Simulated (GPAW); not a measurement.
# MgTl (Pm-3m) in GPAW: gruneisen with M06-L+D4

Aim: the gruneisen of MgTl with M06-L+D4.

Program: GPAW 26.7.0. These are calculated values, not measurements. Logs are shortened: lines on timing, memory, paths and dates and some standing lists are left out, and cuts for length are marked. The log counts tension as positive stress, the text compression.

### 1 The structure

The structure is cubic, space group Pm-3m (No. 221). The conventional cell has a = 3.628 Å, b = 3.628 Å, c = 3.628 Å, α = 90.00°, β = 90.00°, γ = 90.00°. Tl (site symmetry m-3m) is surrounded by 8 Mg at 3.14 Å. Around Mg (site symmetry m-3m) lie 8 Tl at 3.14 Å.

### 2 Gruneisen, M06-L+D4

run.py

```python
import json
import numpy as np
from ase import Atoms
from ase.calculators.mixing import SumCalculator
from ase.constraints import FixSymmetry
from ase.filters import FrechetCellFilter
from ase.io import write
from ase.optimize import BFGS
from ase.spacegroup import crystal
from dftd4.ase import DFTD4
from phonopy import Phonopy
from phonopy.structure.atoms import PhonopyAtoms
from gpaw import GPAW, PW

# Tl 1b
# Mg 1a
atoms = crystal(['Tl', 'Mg'],
                basis=[[0.5, 0.5, 0.5],
                       [0.0, 0.0, 0.0]],
                spacegroup=221, setting=1,  # Pm-3m
                cellpar=[3.628, 3.628, 3.628, 90.0, 90.0, 90.0],
                primitive_cell=True)

calc = GPAW(mode=PW(800),
            xc='M06-L',
            kpts={'size': (6, 6, 6), 'gamma': True},
            occupations={'name': 'fermi-dirac', 'width': 0.05},
            nbands=21,
            convergence={'density': 1e-06, 'eigenstates': 1e-09},
            maxiter=150,
            txt='gpaw.txt')
atoms.calc = SumCalculator([calc, DFTD4(method='m06l')])
atoms.set_constraint(FixSymmetry(atoms))
BFGS(FrechetCellFilter(atoms), trajectory='relax.traj', logfile='-').run(fmax=0.005, steps=40)
atoms.set_constraint()
energy = atoms.get_potential_energy()
forces = atoms.get_forces()
stress = atoms.get_stress()
calc.write('gs.gpw')
write('result.traj', atoms)
print('Cell:', atoms.cell.cellpar().round(4))
print(atoms.get_scaled_positions().round(5))

def force_constants(scale):
    unit = PhonopyAtoms(symbols=atoms.get_chemical_symbols(), cell=atoms.cell[:] * scale**(1 / 3),
                        scaled_positions=atoms.get_scaled_positions())
    ph = Phonopy(unit, supercell_matrix=np.diag([1, 1, 1]), primitive_matrix=np.eye(3), symprec=1e-4)
    ph.generate_displacements(distance=0.03)
    forces = []
    for i, sc in enumerate(ph.supercells_with_displacements):
        a = Atoms(sc.symbols, cell=sc.cell, scaled_positions=sc.scaled_positions, pbc=True)
        c = GPAW(mode=PW(680),
                 xc='M06-L',
                 kpts={'size': (6, 6, 6), 'gamma': True},
                 occupations={'name': 'fermi-dirac', 'width': 0.05},
                 nbands=21,
                 convergence={'density': 1e-06, 'eigenstates': 1e-09},
                 maxiter=150,
                 txt=f'disp-{scale:.3f}-{i:02d}.txt')
        a.calc = SumCalculator([c, DFTD4(method='m06l')])
        f = a.get_forces()
        forces.append(f - f.mean(axis=0))
        print(f'displacement {i}: drift', f.mean(axis=0).round(5), flush=True)
    ph.forces = forces
    ph.produce_force_constants()
    ph.symmetrize_force_constants()
    return ph

qpoints = [[0.0, 0.0, 0.0]]
results = {}
for scale in [0.99, 1.0, 1.01]:
    ph = force_constants(scale)
    ph.run_qpoints(qpoints)
    nu = ph.qpoints.frequencies * 33.35641  # THz to cm^-1
    results[f'{scale:.3f}'] = nu.tolist()
    for qp, f in zip(qpoints, nu):
        print(scale, np.round(qp, 4), f.round(2))

lo, mid, hi = (np.array(results[x]) for x in ('0.990', '1.000', '1.010'))
gamma = np.where(abs(mid) > 5, -(hi - lo) / (np.log(1.01 / 0.99) * np.where(abs(mid) > 5, mid, 1)), 0)
results['gamma'] = gamma.tolist()
print('Mode Grueneisen parameters:')
print(gamma.round(3))
json.dump(results, open('phonons.json', 'w'))
```

Potentials or basis: GPAW PAW data sets (gpaw-data 1.2.1), pw.

Launch:

```
OMP_NUM_THREADS=1 python run.py
```

gpaw.txt:

```text
__  _  _
 | _ |_)|_||  |
 |__||  | ||/\| - 26.7.0

Input parameters:
  mode=PW(ecut=800.0),
  convergence={'density': 1e-06, 'eigenstates': 1e-09},
  kpts=MonkhorstPack(size=(6, 6, 6), gamma=True),
  maxiter=150,
  nbands=21,
  occupations=Occupations(name='fermi-dirac', width=0.05),
  xc=XC(name='M06-L')

Diagonalizing LCAO Hamiltonian
Converting LCAO to pw mode
   .--------Mg
  /|        |
 * |        |
 | |  Tl    |
 | .--------.
 |/        /
 *--------*

Atoms  # Å, Bohr magnetons
|   | symbol |         x |         y |         z |    initial magnetic moments |
|---|--------|-----------|-----------|-----------|-----------------------------|
| 0 |     Tl |  1.814000 |  1.814000 |  1.814000 | ( 0.0000,  0.0000,  0.0000) |
| 1 |     Mg | -0.000000 | -0.000000 | -0.000000 | ( 0.0000,  0.0000,  0.0000) |

Unit cell  # Å
| periodic |        x |        y |        z |  lengths |    angles |
|----------|----------|----------|----------|----------|-----------|
|      yes | 3.628000 | 0.000000 | 0.000000 | 3.628000 | 90.000000 |
|      yes | 0.000000 | 3.628000 | 0.000000 | 3.628000 | 90.000000 |
|      yes | 0.000000 | 0.000000 | 3.628000 | 3.628000 | 90.000000 |

Number of symmetries: 48
Symmetry operations  # r_c * U_cc + t_c -> r_c
|    | kind |            matrix            |
|----|------|------------------------------|
|  0 |  E   |  1, 0, 0,  0, 1, 0,  0, 0, 1 |
|  1 |  σ   |  1, 0, 0,  0, 1, 0,  0, 0,-1 |
|  2 |  σ   |  1, 0, 0,  0, 0, 1,  0, 1, 0 |
|  3 |  C4  |  1, 0, 0,  0, 0, 1,  0,-1, 0 |
|  4 |  C4  |  1, 0, 0,  0, 0,-1,  0, 1, 0 |
|  5 |  σ   |  1, 0, 0,  0, 0,-1,  0,-1, 0 |
|  6 |  σ   |  1, 0, 0,  0,-1, 0,  0, 0, 1 |
|  7 |  C2  |  1, 0, 0,  0,-1, 0,  0, 0,-1 |
|  8 |  σ   |  0, 1, 0,  1, 0, 0,  0, 0, 1 |
[... 218 lines left out ...]
|iter:  45| |  -12.934119 | -2.43 | -2.15 |
|iter:  46| |  -12.906945 | -2.57 | -2.22 |
|iter:  47| |  -12.899087 | -3.57 | -2.29 |
|iter:  48| |  -12.910671 | -3.69 | -2.32 |
|iter:  49| |  -12.920367 | -3.34 | -2.39 |
|iter:  50| |  -12.911007c| -3.06 | -2.55 |
|iter:  51| |  -12.934823 | -3.12 | -2.73 |
|iter:  52| |  -12.934040 | -2.90 | -2.69 |
|iter:  53| |  -12.930374c| -4.04 | -3.03 |
|iter:  54| |  -12.930170c| -4.94 | -3.43 |
|iter:  55| |  -12.930107c| -5.60 | -3.89 |
|iter:  56| |  -12.930109c| -6.24 | -4.33 |
|iter:  57| |  -12.930108c| -7.23 | -4.85 |
|iter:  58| |  -12.930107c| -8.08 | -5.21 |
|iter:  59| |  -12.930107c| -9.02c| -5.83 |
|iter:  60| |  -12.930107c|-10.14c| -6.27c|

Converged in 60 steps
Energy contributions relative to reference atoms: (reference = -555494.625160)

Energy contributions:
  Kinetic:          36.519924
  Coulomb:         -33.233615
  Zero:              1.036445
  External:          0.000000
  Xc:              -17.249994
  Entropy:          -0.005733
  Spinorbit:         0.000000
  ----------------------------
  Free energy:     -12.932974
  Extrapolated:    -12.930107
[... 31 lines left out ...]
Stress tensor  # eV/Ang^3
|         x |         y |         z |
|-----------|-----------|-----------|
| -0.009414 |  0.000000 |  0.000000 |
|  0.000000 | -0.009414 |  0.000000 |
|  0.000000 |  0.000000 | -0.009414 |

Forces  # eV/Ang
|       x |       y |       z |
|---------|---------|---------|
| 0.00000 | 0.00000 | 0.00000 |  # Tl   0
| 0.00000 | 0.00000 | 0.00000 |  # Mg   1

Interpolating wave functions to new cell

             Tl

       Mg

Atoms  # Å, Bohr magnetons
|   | symbol |         x |         y |         z |    initial magnetic moments |
|---|--------|-----------|-----------|-----------|-----------------------------|
| 0 |     Tl |  1.816442 |  1.816442 |  1.816442 | ( 0.0000,  0.0000,  0.0000) |
| 1 |     Mg | -0.000000 | -0.000000 | -0.000000 | ( 0.0000,  0.0000,  0.0000) |

Unit cell  # Å
| periodic |         x |         y |         z |  lengths |    angles |
|----------|-----------|-----------|-----------|----------|-----------|
|      yes |  3.632884 |  0.000000 | -0.000000 | 3.632884 | 90.000000 |
|      yes |  0.000000 |  3.632884 |  0.000000 | 3.632884 | 90.000000 |
|      yes | -0.000000 | -0.000000 |  3.632884 | 3.632884 | 90.000000 |

Number of symmetries: 48
Symmetry operations  # r_c * U_cc + t_c -> r_c
|    | kind |            matrix            |
|----|------|------------------------------|
[... 201 lines left out ...]
|iter:  19| |  -12.931886c| -9.10c| -5.49 |
|iter:  20| |  -12.931886c| -9.17c| -6.24c|

Converged in 20 steps
Energy contributions relative to reference atoms: (reference = -555494.625160)

Energy contributions:
  Kinetic:          36.376815
  Coulomb:         -33.133781
  Zero:              1.035205
  External:          0.000000
  Xc:              -17.207219
  Entropy:          -0.005811
  Spinorbit:         0.000000
  ----------------------------
  Free energy:     -12.934792
  Extrapolated:    -12.931886
[... 31 lines left out ...]
Stress tensor  # eV/Ang^3
|         x |         y |         z |
|-----------|-----------|-----------|
| -0.008343 | -0.000000 |  0.000000 |
| -0.000000 | -0.008343 |  0.000000 |
|  0.000000 |  0.000000 | -0.008343 |

Forces  # eV/Ang
|        x |       y |       z |
|----------|---------|---------|
| -0.00000 | 0.00000 | 0.00000 |  # Tl   0
|  0.00000 | 0.00000 | 0.00000 |  # Mg   1

Interpolating wave functions to new cell

             Tl

       Mg

Atoms  # Å, Bohr magnetons
|   | symbol |         x |         y |         z |    initial magnetic moments |
|---|--------|-----------|-----------|-----------|-----------------------------|
| 0 |     Tl |  1.832708 |  1.832708 |  1.832708 | ( 0.0000,  0.0000,  0.0000) |
| 1 |     Mg | -0.000000 | -0.000000 | -0.000000 | ( 0.0000,  0.0000,  0.0000) |

Unit cell  # Å
| periodic |         x |         y |         z |  lengths |    angles |
|----------|-----------|-----------|-----------|----------|-----------|
|      yes |  3.665416 | -0.000000 | -0.000000 | 3.665416 | 90.000000 |
|      yes | -0.000000 |  3.665416 |  0.000000 | 3.665416 | 90.000000 |
|      yes | -0.000000 |  0.000000 |  3.665416 | 3.665416 | 90.000000 |

Number of symmetries: 48
Symmetry operations  # r_c * U_cc + t_c -> r_c
|    | kind |            matrix            |
|----|------|------------------------------|
|  0 |  E   |  1, 0, 0,  0, 1, 0,  0, 0, 1 |
|  1 |  σ   |  1, 0, 0,  0, 1, 0,  0, 0,-1 |
|  2 |  σ   |  1, 0, 0,  0, 0, 1,  0, 1, 0 |
|  3 |  C4  |  1, 0, 0,  0, 0, 1,  0,-1, 0 |
|  4 |  C4  |  1, 0, 0,  0, 0,-1,  0, 1, 0 |
|  5 |  σ   |  1, 0, 0,  0, 0,-1,  0,-1, 0 |
|  6 |  σ   |  1, 0, 0,  0,-1, 0,  0, 0, 1 |
|  7 |  C2  |  1, 0, 0,  0,-1, 0,  0, 0,-1 |
|  8 |  σ   |  0, 1, 0,  1, 0, 0,  0, 0, 1 |
[... 182 lines left out ...]
|iter:   9| |  -13.449773 | -1.78 | -1.35 |
|iter:  10| |  -13.467980 | -1.66 | -1.38 |
|iter:  11| |  -13.328773 | -2.08 | -1.44 |
|iter:  12| |  -12.890166 | -1.89 | -1.54 |
|iter:  13| |  -12.683941 | -2.04 | -1.71 |
|iter:  14| |  -13.152042 | -1.70 | -1.98 |
|iter:  15| |  -12.893024 | -1.66 | -2.13 |
|iter:  16| |  -12.943792 | -2.64 | -2.63 |
|iter:  17| |  -12.939778 | -2.76 | -2.89 |
|iter:  18| |  -12.939056c| -3.57 | -3.30 |
|iter:  19| |  -12.938899c| -4.38 | -3.84 |
|iter:  20| |  -12.938905c| -5.17 | -4.12 |
|iter:  21| |  -12.938901c| -5.73 | -4.60 |
|iter:  22| |  -12.938900c| -7.03 | -5.02 |
|iter:  23| |  -12.938900c| -8.07 | -5.59 |
|iter:  24| |  -12.938900c| -9.33c| -6.10c|

Converged in 24 steps
Energy contributions relative to reference atoms: (reference = -555494.625160)

Energy contributions:
  Kinetic:          35.513870
  Coulomb:         -32.544930
  Zero:              1.026830
  External:          0.000000
  Xc:              -16.931564
  Entropy:          -0.006212
  Spinorbit:         0.000000
  ----------------------------
  Free energy:     -12.942006
  Extrapolated:    -12.938900
[... 31 lines left out ...]
Stress tensor  # eV/Ang^3
|         x |         y |         z |
|-----------|-----------|-----------|
| -0.001897 |  0.000000 |  0.000000 |
|  0.000000 | -0.001897 |  0.000000 |
|  0.000000 |  0.000000 | -0.001897 |

Forces  # eV/Ang
|       x |        y |       z |
|---------|----------|---------|
| 0.00000 | -0.00000 | 0.00000 |  # Tl   0
| 0.00000 |  0.00000 | 0.00000 |  # Mg   1

Interpolating wave functions to new cell

             Tl

       Mg

Atoms  # Å, Bohr magnetons
|   | symbol |         x |         y |         z |    initial magnetic moments |
|---|--------|-----------|-----------|-----------|-----------------------------|
| 0 |     Tl |  1.833896 |  1.833896 |  1.833896 | ( 0.0000,  0.0000,  0.0000) |
| 1 |     Mg | -0.000000 | -0.000000 | -0.000000 | ( 0.0000,  0.0000,  0.0000) |

Unit cell  # Å
| periodic |        x |         y |         z |  lengths |    angles |
|----------|----------|-----------|-----------|----------|-----------|
|      yes | 3.667793 | -0.000000 |  0.000000 | 3.667793 | 90.000000 |
|      yes | 0.000000 |  3.667793 | -0.000000 | 3.667793 | 90.000000 |
|      yes | 0.000000 |  0.000000 |  3.667793 | 3.667793 | 90.000000 |

Number of symmetries: 48
Symmetry operations  # r_c * U_cc + t_c -> r_c
|    | kind |            matrix            |
|----|------|------------------------------|
|  0 |  E   |  1, 0, 0,  0, 1, 0,  0, 0, 1 |
|  1 |  σ   |  1, 0, 0,  0, 1, 0,  0, 0,-1 |
|  2 |  σ   |  1, 0, 0,  0, 0, 1,  0, 1, 0 |
|  3 |  C4  |  1, 0, 0,  0, 0, 1,  0,-1, 0 |
|  4 |  C4  |  1, 0, 0,  0, 0,-1,  0, 1, 0 |
|  5 |  σ   |  1, 0, 0,  0, 0,-1,  0,-1, 0 |
|  6 |  σ   |  1, 0, 0,  0,-1, 0,  0, 0, 1 |
|  7 |  C2  |  1, 0, 0,  0,-1, 0,  0, 0,-1 |
|  8 |  σ   |  0, 1, 0,  1, 0, 0,  0, 0, 1 |
[... 181 lines left out ...]
|iter:   8| |  -11.678522 | -2.40 | -1.68 |
|iter:   9| |  -13.200087 | +0.38 | -1.67 |
|iter:  10| |  -13.210047 | -1.72 | -1.59 |
|iter:  11| |  -13.045444 | -1.86 | -1.61 |
|iter:  12| |  -12.940312 | -1.86 | -1.95 |
|iter:  13| |  -12.939643 | -3.55 | -2.37 |
|iter:  14| |  -12.939388c| -3.55 | -2.74 |
|iter:  15| |  -12.939249c| -4.07 | -2.74 |
|iter:  16| |  -12.939140c| -4.25 | -2.88 |
|iter:  17| |  -12.939115c| -4.46 | -3.59 |
|iter:  18| |  -12.939110c| -5.69 | -3.94 |
|iter:  19| |  -12.939110c| -6.36 | -4.32 |
|iter:  20| |  -12.939110c| -7.80 | -4.97 |
|iter:  21| |  -12.939110c| -8.60 | -5.26 |
|iter:  22| |  -12.939110c| -9.69c| -5.76 |
|iter:  23| |  -12.939110c|-10.43c| -6.01c|

Converged in 23 steps
Energy contributions relative to reference atoms: (reference = -555494.625160)

Energy contributions:
  Kinetic:          35.455921
  Coulomb:         -32.506118
  Zero:              1.026185
  External:          0.000000
  Xc:              -16.911988
  Entropy:          -0.006222
  Spinorbit:         0.000000
  ----------------------------
  Free energy:     -12.942221
  Extrapolated:    -12.939110
[... 31 lines left out ...]
Stress tensor  # eV/Ang^3
|         x |         y |         z |
|-----------|-----------|-----------|
| -0.001469 |  0.000000 |  0.000000 |
|  0.000000 | -0.001469 |  0.000000 |
|  0.000000 |  0.000000 | -0.001469 |

Forces  # eV/Ang
|       x |        y |       z |
|---------|----------|---------|
| 0.00000 | -0.00000 | 0.00000 |  # Tl   0
| 0.00000 | -0.00000 | 0.00000 |  # Mg   1

# Writing to gs.gpw (mode='')
```

Wall time 41 min (1 thread of Arm Neoverse V1, shared host); peak memory 1.2 GiB.

Results:

```yaml
Free_energy: -13.0194 eV
Relaxed_volume: 24.67 Å³/atom
Relaxed_cell: a = 3.668 Å, b = 3.668 Å, c = 3.668 Å, α = 90.00°, β = 90.00°, γ = 90.00°
Space_group_after_relaxing_to_0.05_Å: Pm-3m (No. 221)
Pressure_after_relaxing: 0.0 GPa
Band_gap_on_the_k_mesh: none (metal or under the smearing width)
Highest_phonon_frequency_at_Γ: 160 cm⁻¹
Dispersion_energy_per_atom: -0.039 eV
```

Final structure:
```cif
data_structure
_symmetry_space_group_name_H-M 'P 1'
_symmetry_Int_Tables_number 1
_cell_length_a 3.6678
_cell_length_b 3.6678
_cell_length_c 3.6678
_cell_angle_alpha 90.000
_cell_angle_beta 90.000
_cell_angle_gamma 90.000
_cell_volume 49.34
loop_
_atom_site_label
_atom_site_type_symbol
_atom_site_fract_x
_atom_site_fract_y
_atom_site_fract_z
_atom_site_occupancy
Tl1 Tl 0.50000 0.50000 0.50000 1
Mg1 Mg 0.00000 0.00000 0.00000 1
```

Levels at points of the mesh, in eV from the Fermi level:
```csv
k point,band 7,band 8,band 9,band 10,band 11,band 12,band 13,band 14,band 15,band 16
"(0.00, 0.00, 0.00)",-11.72,-11.72,-11.72,-9.13,2.54,2.54,2.54,3.27,5.02,5.02
"(0.50, 0.00, 0.00)",-11.83,-11.79,-11.71,-7.03,-4.55,4.77,4.77,5.71,5.73,6.82
"(0.50, 0.50, 0.00)",-11.82,-11.82,-11.56,-5.19,-2.29,-2.29,-0.31,7.37,7.85,8.44
"(0.50, 0.50, 0.50)",-11.98,-11.55,-11.55,-3.39,-0.04,-0.04,-0.04,1.96,2.00,2.00
```

Phonon frequencies in cm⁻¹ (negative: imaginary):
```
              q point        frequencies
(0.000, 0.000, 0.000)  0 0 0 160 160 160
```

Mode Grüneisen parameters of phonons at Γ, in order of frequency: 1.41, 1.41, 1.41

Caveat: the cutoff is short for stress and forces, so pressures can be off by a GPa or more; the density grid can change from cell to cell, which puts small steps into energies and stress; the PAW data sets were made with another functional, which shifts forces and pressure a little; pairwise dispersion overbinds metals, which lowers pressure and volume. The run has no spin-orbit coupling, so splittings on Tl are missing.
